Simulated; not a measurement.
## TlCl with a Cl vacancy: Gradients around a point defect

Defect: a Cl vacancy, cell charge +1, 31 atoms; a supercell of TlCl (CsCl type, Pm-3m) built from a computed structure from the Materials Project (it need not be an observed phase), with all atoms left at the host's positions.

Space group Fm-3m (No. 225); a = 15.3499 Å.

| site | Wyckoff | site symmetry | x | y | z |
| --- | --- | --- | --- | --- | --- |
| Tl1 | 32f | .3m | 0.3750 | 0.8750 | 0.8750 |
| Tl6 | 32f | .3m | 0.6250 | 0.1250 | 0.3750 |
| Cl17 | 24d | m.mm | 0.5000 | 0.2500 | 0.2500 |
| Cl20 | 8c | -43m | 0.7500 | 0.2500 | 0.2500 |
| Cl23 | 24e | 4m.m | 0.7500 | 0.5000 | 0.5000 |
| Cl27 | 4a | m-3m | 0.0000 | 0.5000 | 0.5000 |

One atom of each set is listed; the run and its k-mesh use a cell of 31 atoms with edges of 10.85, 10.85, 10.85 Å.

The vacancy sits at fractional position (0.5000, 0.0000, 0.0000).

Computed with an electronic-structure code: DFT, PBE, plane waves and PAW, scalar-relativistic, 420 eV cutoff, Γ-centred 2×2×2 k-points, Fermi–Dirac smearing 0.01 eV, cell charge +1.

V_zz is the principal component of the electric field gradient with the largest magnitude, η = (V_xx − V_yy)/V_zz and C_Q = eQV_zz/h.

Moments used: Q(35Cl) = -81.12 mb. A dash for C_Q marks nuclei without such a moment.

Problem. What gradients do the nuclei at and around the defect feel?

Solution. The run is not spin-polarised.

```json
{"site": "Tl1", "atoms alike": "8", "distance (Å)": "3.32", "to the next image (Å)": "8.36", "V_zz (10²¹ V/m²)": "5.65", "η": "0.00", "C_Q (MHz)": "–"}
{"site": "Cl23", "atoms alike": "6", "distance (Å)": "3.84", "to the next image (Å)": "8.58", "V_zz (10²¹ V/m²)": "1.06", "η": "0.00", "C_Q (MHz)": "-2.09"}
{"site": "Cl17", "atoms alike": "6", "distance (Å)": "5.43", "to the next image (Å)": "5.43", "V_zz (10²¹ V/m²)": "-0.82", "η": "0.77", "C_Q (MHz)": "1.61"}
{"site": "Tl6", "atoms alike": "8", "distance (Å)": "6.36", "to the next image (Å)": "6.36", "V_zz (10²¹ V/m²)": "0.10", "η": "0.00", "C_Q (MHz)": "–"}
{"site": "Cl20", "atoms alike": "2", "distance (Å)": "6.65", "to the next image (Å)": "6.65", "V_zz (10²¹ V/m²)": "0.00", "η": "–", "C_Q (MHz)": "0"}
{"site": "Cl27", "atoms alike": "1", "distance (Å)": "7.67", "to the next image (Å)": "7.67", "V_zz (10²¹ V/m²)": "0.00", "η": "–", "C_Q (MHz)": "0"}
```

In the pure host every site is cubic and has no gradient, so all of these come from the defect and its images.

The defect repeats with the cell of 31 atoms, so it feels its images. Cl17, Tl6, Cl20 and Cl27 lie about as near to a second image as to the first, so V_zz and η there (zeros too) aren't those beside a lone defect. A uniform background compensates the cell's charge. Spin–orbit coupling is left out, which by the program's warning shifts gradients at and beside Tl by some per cent, and by up to a factor of two. The neighbours have not yet relaxed around the defect (largest force 0.21 eV/Å), so a real crystal will differ.

Hardware: 1 thread of Arm Neoverse V1 (aarch64; 8 cores open to the job, memory cap 3.0 GiB, no GPU), a shared host with a load of 0.5 a core. Wall time 54 s, CPU time 54 s, peak memory 1.3 GiB.
